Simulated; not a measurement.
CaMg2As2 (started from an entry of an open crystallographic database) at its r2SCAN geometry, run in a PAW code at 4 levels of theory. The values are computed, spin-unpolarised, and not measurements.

The LDA input:
```yaml
crystal:
  lattice:
    - [4.3472330879, 0.0, 0.0]
    - [-2.1736165439, 3.7648142903, 0.0]
    - [0.0, 0.0, 7.1159644495]
  atoms:
    - { symbol: Ca, position: [0.0, 0.0, 0.0] }
    - { symbol: Mg, position: [0.3333333333, 0.6666666667, 0.6338333809] }
    - { symbol: Mg, position: [0.6666666667, 0.3333333333, 0.3661666191] }
    - { symbol: As, position: [0.3333333333, 0.6666666667, 0.2507208808] }
    - { symbol: As, position: [0.6666666667, 0.3333333333, 0.7492791192] }
kpoints:
  mp_grid: { grid: [12, 12, 4] }
  band_path:
    path:
      - [0.0, 0.0, 0.0]
      - [0.5, 0.0, 0.0]
      - [0.3333333333, 0.3333333333, 0.0]
      - [0.0, 0.0, 0.5]
      - [0.5, 0.0, 0.5]
      - [0.3333333333, 0.3333333333, 0.5]
      - [0.0, 0.5, 0.0]
    npoints: 1
hamiltonian:
  xc: lda
scf:
  occupations: { method: fixed }
  n_extra_bands: 5
output:
  forces: true
  stress: true
  eigenvalues: true
```

Main results, then, where recorded, the levels near the gap in eV from the Fermi energy (columns number the bands from 0), one row a point of the path (Γ, M, K, A, L, H, M):
```
Crystal: 5 atoms, lattice volume = 116.464 Å³
Symmetry: 12 space group operations
Space group: P-3m1 (ITA 164)
```
```
Basis set: ecut = 420 eV, 2297 PW (Γ)
Bands: 35, of which v1, the nominal top of the filled ones, is band 30 counted from 1 (29 counted from 0)
k-points: 69 of 576
Free energy (F): -15128.054482 eV
Fermi energy:    7.008090 eV
--- Forces (eV/Å), atoms counted from 1 ---
  atom   1  Ca      0.00000      0.00000      0.00000
  atom   2  Mg      0.00000      0.00000      0.02126
  atom   3  Mg      0.00000      0.00000    -0.02126
  atom   4  As      0.00000      0.00000    -0.09691
  atom   5  As      0.00000      0.00000      0.09691
--- Stress (GPa, compression-positive) ---
       -2.638375       0.000000       0.000000
        0.000000      -2.638375       0.000000
        0.000000       0.000000      -2.728441
  P = ⅓ Tr σ = -2.6684 GPa (-26.684 kbar)
```
```tsv
band_26	band_27	band_28	band_29	band_30	band_31	band_32
-1.094	-0.130	-0.130	0.000	1.480	2.061	2.759
-2.335	-1.693	-1.613	-1.090	1.184	3.105	3.146
-3.321	-1.858	-1.858	-1.835	2.429	3.699	3.699
-0.810	-0.810	-0.558	-0.558	2.054	2.540	2.858
-1.702	-1.691	-0.977	-0.953	1.618	1.867	2.732
-2.854	-2.573	-1.165	-1.165	2.487	2.487	3.739
-2.335	-1.693	-1.613	-1.090	1.184	3.105	3.146
```

LDA gives an indirect gap of 1.18 eV, from Γ to M; the least direct gap is 1.48 eV at Γ.

r2SCAN. Against the first input these blocks differ (the band path and keys that only write files left aside):
```yaml
hamiltonian:
  xc: r2scan
```

```
Basis set: ecut = 500 eV, 2947 PW (Γ)
Bands: 35, of which v1, the nominal top of the filled ones, is band 30 counted from 1 (29 counted from 0)
k-points: 69 of 576
Free energy (F): -15409.333698 eV
Fermi energy:    7.072918 eV
--- Forces (eV/Å), atoms counted from 1 ---
  atom   1  Ca      0.00000      0.00000      0.00000
  atom   2  Mg      0.00000      0.00000      0.00005
  atom   3  Mg      0.00000      0.00000    -0.00005
  atom   4  As      0.00000      0.00000      0.00123
  atom   5  As      0.00000      0.00000    -0.00123
--- Stress (GPa, compression-positive) ---
       -0.014913       0.000000       0.000000
        0.000000      -0.014913       0.000000
        0.000000       0.000000       0.006062
  P = ⅓ Tr σ = -0.0079 GPa (-0.079 kbar)
```
```tsv
band_26	band_27	band_28	band_29	band_30	band_31	band_32
-1.102	-0.143	-0.143	0.000	2.336	2.772	3.328
-2.373	-1.660	-1.654	-1.088	1.671	3.736	3.749
-3.313	-1.872	-1.871	-1.871	2.934	4.308	4.308
-0.799	-0.799	-0.578	-0.578	2.772	3.217	3.399
-1.714	-1.707	-1.004	-0.971	2.113	2.349	3.498
-2.893	-2.565	-1.173	-1.173	3.049	3.049	4.215
-2.373	-1.660	-1.654	-1.088	1.671	3.736	3.749
```

The r2SCAN gap is indirect, 1.67 eV (Γ to M), below the direct gap of 2.34 eV at Γ. The mean stress is close to zero (-0.01 GPa).

Question: In the first input these blocks are replaced (the band path and keys that only write files left aside):
```yaml
crystal:
  host: atoms
kpoints:
  mp_grid: { grid: [6, 6, 2] }
hamiltonian:
  xc:
    exchange: pbe
    correlation: pbe
    exx: { coeff: inverse_dielectric }
```
What comes out?

Answer:
```
ε∞ on k-mesh 6×6×4 of a primitive cell: xx 8.8082, yy 8.8082, zz 9.2287; 3/Tr ε∞, of that cell with its empty space = 0.11175203086529488
Basis set: ecut = 420 eV, 2297 PW (Γ)
Bands: 35, of which v1, the nominal top of the filled ones, is band 30 counted from 1 (29 counted from 0)
k-points: 14 of 72
Exchange kernel: α = 0.1118, full range, Wigner–Seitz truncation, v(0) = 13802.0881 eV·Å³, q-mesh 6×6×2
hybrid outer 1: dexx = +2.367e-3 eV, tail = 5.85e-6 eV
hybrid outer 2: dexx = +3.888e-8 eV, tail = 2.96e-9 eV, Δε = 6.43e-4 eV, ΔF = 6.39e-5 eV/Å
Free energy (F): -15383.505797 eV
Fermi energy:    6.945530 eV
--- Forces (eV/Å), atoms counted from 1 ---
  atom   1  Ca      0.00000      0.00000      0.00000
  atom   2  Mg      0.00000      0.00000    -0.00757
  atom   3  Mg      0.00000      0.00000      0.00757
  atom   4  As      0.00000      0.00000    -0.07165
  atom   5  As      0.00000      0.00000      0.07165
--- Stress (GPa, compression-positive) ---
        0.667874       0.000000       0.000000
        0.000000       0.667874       0.000000
        0.000000       0.000000       0.482217
  P = ⅓ Tr σ = 0.6060 GPa (6.060 kbar)
```
```tsv
band_26	band_27	band_28	band_29	band_30	band_31	band_32
-1.135	-0.135	-0.135	0.000	2.256	2.769	3.588
-2.484	-1.747	-1.707	-1.127	1.832	3.804	3.891
-3.491	-1.960	-1.960	-1.954	3.070	4.577	4.577
-0.826	-0.826	-0.586	-0.586	2.839	3.241	3.674
-1.772	-1.771	-1.041	-1.010	2.319	2.467	3.507
-3.016	-2.700	-1.210	-1.210	3.201	3.201	4.405
-2.484	-1.747	-1.707	-1.127	1.832	3.804	3.891
```
The DDH-PBE0 gap is indirect, 1.83 eV (Γ to M), below the direct gap of 2.26 eV at Γ. With the atoms held, the mean pressure is +0.6 GPa (compression positive). The stress of a hybrid is loosely converged here.

Hartree-Fock. Against the first input these blocks differ (the band path and keys that only write files left aside):
```yaml
kpoints:
  mp_grid: { grid: [6, 6, 2] }
hamiltonian:
  xc: hf
```

```
Basis set: ecut = 420 eV, 2297 PW (Γ)
Bands: 35, of which v1, the nominal top of the filled ones, is band 30 counted from 1 (29 counted from 0)
k-points: 14 of 72
Exchange kernel: α = 1.0000, full range, Wigner–Seitz truncation, v(0) = 13802.0881 eV·Å³, q-mesh 6×6×2
hybrid outer 1: dexx = +1.114e0 eV, tail = 2.70e-2 eV
hybrid outer 2: dexx = +6.444e-4 eV, tail = 1.94e-4 eV, Δε = 4.69e-2 eV, ΔF = 3.83e-2 eV/Å
hybrid outer 3: dexx = +5.611e-6 eV, tail = 7.72e-7 eV, Δε = 1.93e-3 eV, ΔF = 5.47e-3 eV/Å
hybrid outer 4: dexx = +2.124e-8 eV, tail = 5.16e-9 eV, Δε = 1.33e-4 eV, ΔF = 1.06e-3 eV/Å
Free energy (F): -15266.571922 eV
Fermi energy:    5.369829 eV
--- Forces (eV/Å), atoms counted from 1 ---
  atom   1  Ca      0.00000      0.00000      0.00000
  atom   2  Mg      0.00000      0.00000    -0.00238
  atom   3  Mg      0.00000      0.00000      0.00238
  atom   4  As      0.00000      0.00000      0.29811
  atom   5  As      0.00000      0.00000    -0.29811
--- Stress (GPa, compression-positive) ---
        4.123071       0.000000       0.000000
        0.000000       4.123071       0.000000
        0.000000       0.000000       4.363326
  P = ⅓ Tr σ = 4.2032 GPa (42.032 kbar)
```
```tsv
band_26	band_27	band_28	band_29	band_30	band_31	band_32
-1.421	-0.168	-0.168	0.000	8.166	8.359	9.730
-3.314	-2.288	-2.094	-1.380	7.094	9.464	9.581
-4.467	-2.625	-2.533	-2.533	8.301	11.027	11.027
-0.964	-0.964	-0.760	-0.760	8.706	8.903	9.796
-2.269	-2.220	-1.423	-1.351	7.665	7.903	9.243
-3.926	-3.519	-1.522	-1.522	8.864	8.864	9.865
-3.314	-2.288	-2.094	-1.380	7.094	9.464	9.581
```

Hartree-Fock gives an indirect gap of 7.09 eV, from Γ to M; the least direct gap is 8.17 eV at Γ. The mean pressure at these positions is +4.2 GPa, compression counted positive. (The program warns that its thresholds are loose for a hybrid's stress.)

Small level splittings and stresses of the hybrids carry the error of their coarser meshes.

Totals of different functionals can't be compared.

Spin-orbit coupling is left out.

The meshes of the hybrids are coarse, so their gaps aren't converged to the digits shown.

Cost: 8 timed runs behind this (inputs of 5 atoms) needed 8.1 s to 3.5 min of wall time each (median 23 s), on 2 threads of AMD EPYC 7R13 (Zen 3), plus one NVIDIA H100 GPU for 2 of the runs. Among them: LDA single point, 8.1 s on 2 threads; PBE band structure, 11 s on 2 threads; PBE relaxation, 13 s on 2 threads; r2SCAN single point, 19 s on 2 threads; r2SCAN relaxation, 28 s on 2 threads. Each time covers all that its run computed. The machines were shared, and the program was a development build.
